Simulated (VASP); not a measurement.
TePtSe:

```
CELL_PARAMETERS angstrom
3.90767 0.00000 0.00000
-1.95383 3.38414 0.00000
0.00000 0.00000 5.34241
ATOMIC_POSITIONS crystal
Pt 0.33333 0.66667 0.99249
Te 0.00000 0.00000 0.25261
Se 0.66667 0.33333 0.75490
```

The cell comes from a database or a generator and needn't be the stable form of this composition.

```yaml
Program: VASP 6.6.1
Task: relaxation of cell and atoms
Functional: LDA
Potentials_or_basis: VASP PAW LDA potentials, release 64 (Pt, Te, Se)
Cutoff: 600 eV
k_mesh: 8 × 8 × 5
Occupations: fermi-dirac, width 0.05 eV
Spin: no spin polarisation
```

At the start: pressure -4.3 GPa; volume 23.55 Å³/atom.

Q: How do energy, volume and symmetry change on relaxing?

A: Over 15 steps the energy falls by 34.7 meV/atom and the volume is 21.35 Å³/atom (-9.4 %); space group P3m1 (No. 156, to 0.05 Å).

The path:
```
step  energy change (eV)  largest force (eV/Å)  pressure (GPa)  volume (Å³)
   1              0.0000                0.1957           -4.33        70.65
   2              0.0502                1.2733            7.88        64.34
   3             -0.0378                0.3797           -0.09        68.05
   4             -0.0528                0.2960           -0.11        67.45
   5             -0.0816                0.4243            0.09        65.64
   6             -0.0362                1.0365            2.00        61.92
   7             -0.0849                0.4902            0.51        64.98
   8             -0.0965                0.3014           -0.58        64.95
   9             -0.0992                0.1970           -1.37        64.93
  10             -0.1031                0.0945            0.33        63.68
  11             -0.1038                0.0084           -0.14        64.02
  12             -0.1041                0.0193            0.01        63.99
  13             -0.1041                0.0286            0.09        63.98
  14             -0.1041                0.0320            0.09        63.98
  15             -0.1042                0.0165           -0.01        64.04
```

Final structure:
```cif
data_structure
_symmetry_space_group_name_H-M 'P 1'
_symmetry_Int_Tables_number 1
_cell_length_a 3.8941
_cell_length_b 3.8941
_cell_length_c 4.8766
_cell_angle_alpha 90.000
_cell_angle_beta 90.000
_cell_angle_gamma 120.000
_cell_volume 64.04
loop_
_atom_site_label
_atom_site_type_symbol
_atom_site_fract_x
_atom_site_fract_y
_atom_site_fract_z
_atom_site_occupancy
Pt1 Pt 0.33333 0.66667 0.99035 1
Te1 Te 0.00000 0.00000 0.27208 1
Se1 Se 0.66667 0.33333 0.73756 1
```

The LDA cell relaxation behind this (3 atoms in its input) took 9 min of wall time on one MPI rank of Intel Xeon Platinum 8375C (Ice Lake). Command: `mpirun -np 1 vasp_std > vasp.out`. The host was shared, so the time is rough.
